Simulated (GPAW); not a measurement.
Write an ASE script for GPAW 26.7.0 that does the following.

```yaml
Task: single point
Functional: PBEsol
Potentials_or_basis: PAW data sets generated in the run's folder for this functional
Cutoff: 600 eV
Basis: pw
k_mesh: 9 × 9 × 4
Occupations: fermi-dirac, width 0.05 eV
Spin: no spin polarisation
Maxiter: 150
```

TaSe2:

```xyz
3
Lattice="3.5098 0.0000 0.0000 -1.7549 3.0396 0.0000 0.0000 0.0000 6.5996" Properties=species:S:1:pos:R:3 pbc="T T T"
Ta    0.0000    0.0000    0.0000
Se    0.0000    2.0264    1.6275
Se    1.7549    1.0132    4.9721
```

The cell is a database's computed one.

One way to write it, as run:

run.py

```python
from ase import Atoms
from ase.dft.bandgap import bandgap
from ase.io import write
from ase.units import GPa
from gpaw import GPAW, PW, setup_paths

setup_paths.insert(0, '.')

atoms = Atoms(['Ta', 'Se', 'Se'],
              cell=[[3.5098476785, 0.0, 0.0],
                    [-1.7549238393, 3.039617253, 0.0],
                    [0.0, 0.0, 6.59959885]],
              scaled_positions=[[0.0, 0.0, 0.0],
                                [0.3333333333, 0.6666666667, 0.24660727],
                                [0.6666666667, 0.3333333333, 0.75339273]],
              pbc=True)

calc = GPAW(mode=PW(600),
            xc='PBEsol',
            kpts={'size': (9, 9, 4), 'gamma': True},
            occupations={'name': 'fermi-dirac', 'width': 0.05},
            nbands=25,
            convergence={'density': 1e-05, 'energy': 1e-05},
            maxiter=150,
            txt='gpaw.txt')
atoms.calc = calc
energy = atoms.get_potential_energy()
forces = atoms.get_forces()
stress = atoms.get_stress()
calc.write('gs.gpw')
write('result.traj', atoms)
print(f'Energy: {energy:.6f} eV')
print('Forces (eV/A):')
print(forces.round(4))
print('Stress (GPa):', (stress / GPa).round(3))
print('Fermi level:', round(calc.get_fermi_level(), 4), 'eV')
print(f'Gap: {bandgap(calc)[0]:.4f} eV, direct: {bandgap(calc, direct=True)[0]:.4f} eV')
```

Potentials or basis: PAW data sets generated in the run's folder for this functional, pw.

Launch:

```bash
$ gpaw-setup -f PBEsol Se Ta
$ OMP_NUM_THREADS=1 python run.py
```

It gave:

```json
{"Pressure": "-2.5 GPa", "Largest force": "0.047 eV/Å", "Band gap on the k mesh": "none (metal or under the smearing width)"}
```

Caveat: this functional lacks dispersion, which binds the layers, so the pressure and a relaxed spacing across them are unreliable.

Wall time 35 s on 1 thread of Arm Neoverse V2 (shared host), peak memory 0.21 GiB.
